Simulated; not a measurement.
Sr2Si: gradients before and after relaxing the atoms

Start: an entry of the Crystallography Open Database (COD), atoms as given.

```cif
data_Sr2Si
_symmetry_space_group_name_H-M 'Pnma'
_symmetry_Int_Tables_number 62
_cell_length_a 8.1300
_cell_length_b 5.1600
_cell_length_c 9.5400
_cell_angle_alpha 90.000
_cell_angle_beta 90.000
_cell_angle_gamma 90.000
loop_
_atom_site_label
_atom_site_type_symbol
_atom_site_symmetry_multiplicity
_atom_site_Wyckoff_symbol
_atom_site_fract_x
_atom_site_fract_y
_atom_site_fract_z
Sr1 Sr 4 c 0.8470 0.2500 0.0770
Sr5 Sr 4 c 0.9810 0.2500 0.6750
Si Si 4 c 0.2460 0.2500 0.1030
```

One atom of each set is listed.

Computed with an electronic-structure code: DFT, PBE, plane waves and PAW (field gradients read without the response of the frozen cores, which leaves them typically 4 to 6 % off), scalar-relativistic, 420 eV cutoff, Γ-centred 4×6×3 k-points, Fermi–Dirac smearing 0.02 eV.

The largest force at the start is 0.047 eV/Å. Relaxing the ions at fixed cell moves them by 0.021 Å at most (atom 4, Sr) and 0.016 Å rms.

```json
{"site": "Sr1", "moved (Å)": "0.021", "first shell before": "4 Si at 3.16–3.25 Å", "first shell after": "4 Si at 3.17–3.24 Å", "V_zz before (10²¹ V/m²)": "2.97", "η before": "0.15"}
{"site": "Sr5", "moved (Å)": "0.010", "first shell before": "3 Si at 3.27–3.47 Å; also 5 Sr at 3.77–3.83 Å, 2 Si at 3.81 Å", "first shell after": "3 Si at 3.25–3.47 Å; also 5 Sr at 3.76–3.84 Å, 2 Si at 3.83 Å", "V_zz before (10²¹ V/m²)": "2.29", "η before": "0.50"}
{"site": "Si", "moved (Å)": "0.014", "first shell before": "9 Sr at 3.16–3.81 Å", "first shell after": "9 Sr at 3.17–3.83 Å", "V_zz before (10²¹ V/m²)": "0.37", "η before": "0.28"}
```

(1) What are V_zz and η after the relaxation?

## Answers

(1) 

```csv
site,V_zz after,η after,change of V_zz
Sr1,2.69,0.17,-0.28
Sr5,2.20,0.56,-0.09
Si,0.30,0.24,-0.07
```

The largest change of V_zz is on Sr1, from 2.97 to 2.69. In per cent, |V_zz| changes by -9 to -4 on Sr (all sites that start above 0.5).

Without spin–orbit coupling (the program notes it for Sr) the gradients can shift by some per cent, and by up to a factor of two, as the program warns. With a gap of 0.4 eV on this mesh, small gradients can still move by 0.1 × 10²¹ V/m² or more as the k-mesh gets denser.

Of two timed runs behind this (inputs of 12 atoms), the shorter took 22 s of wall time and the longer 43 s, on one thread of AMD EPYC 9R14 (Zen 4). Launch command: `dft run input.yaml --threads 1 --pin off --max-ram 3072MiB --backend cpu --events-out ev --progress --plain --runs-dir out`. The hosts were shared with other jobs. The program was a development build.
